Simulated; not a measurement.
**NbN: frozen-core PAW against all-electron methods**

```
Nb N
1.0
     2.96700   -0.01484   -0.01484
    -1.49635    2.57692   -0.00543
    -0.02769   -0.02769    5.53800
Nb N
2 2
Direct
  0.33333 0.66667 0.25000
  0.66667 0.33333 0.75000
  0.00000 0.00000 0.00000
  0.00000 0.00000 0.50000
```

Atom numbers follow the list: Nb1, Nb2, N3, N4.

The cell comes from COD entry 1539168, which wasn't checked; take it as a given geometry. The listed cell was then made from it by scaling, straining or moving an atom.

Levels of theory: DFT, PBEsol, PAW with the program's default frozen-core files, scalar-relativistic; DFT, PBEsol, all-electron PAW with datasets made for the crystal, scalar-relativistic; DFT, PBEsol, all-electron LAPW, scalar-relativistic.

For PAW: a Γ-centred 14×14×7 k mesh, Fermi–Dirac smearing of 0.05 eV, cutoff 420 eV, no spin polarisation; the PAW files were made with PBE, and the program remakes their frozen cores for this functional. The crystal-made all-electron datasets (AE datasets) take a cutoff of 360 eV at this cell. LAPW targets a basis error of 0.5 meV/atom. The runs share mesh, smearing and spin set-up. Plane-wave (PAW) pressures include the program's estimate of the Pulay term.

Stress and pressure are positive in compression.

The change that made this cell: equal xy, yz and zx engineering shear strains of -1 %.

Spin–orbit coupling is left out, which moves gradients at and beside heavy atoms by some per cent and at worst by a factor of two.

In a metal, gradients converge slowly with the k mesh: the values move by tens of per cent from one mesh to another, at times in sign, so only the comparison on one mesh counts.

```csv
quantity,PAW,AE datasets,LAPW
pressure (GPa),-3.62,-3.62,-3.62
stress xx (GPa),-3.23,-3.20,-3.20
stress zz (GPa),-4.41,-4.45,-4.45
stress yz (GPa),2.07,2.07,2.07
stress xz (GPa),2.07,2.07,2.07
stress xy (GPa),2.11,2.11,2.11
"force on Nb1, x (eV/Å)",-0.027,-0.027,-0.027
largest principal field gradient Vzz at Nb1 (10²¹ V/m²),4.19,4.27,–
largest principal field gradient Vzz at N3 (10²¹ V/m²),-0.80,-0.80,–
largest principal field gradient Vzz at N4 (10²¹ V/m²),-0.82,-0.81,–
```

PAW's pressure differs from the LAPW value by about 0.01 GPa or less.

Timing: 3 timed runs behind this (inputs of 4 atoms) took 43 s to 10 min of wall time each, on one thread of Arm Neoverse V1. Launch command: `dft run input.yaml --threads 1 --pin off --max-ram 6144MiB --backend cpu --events-out ev --progress --plain --runs-dir out`. The hosts were shared, and the program was a development build.
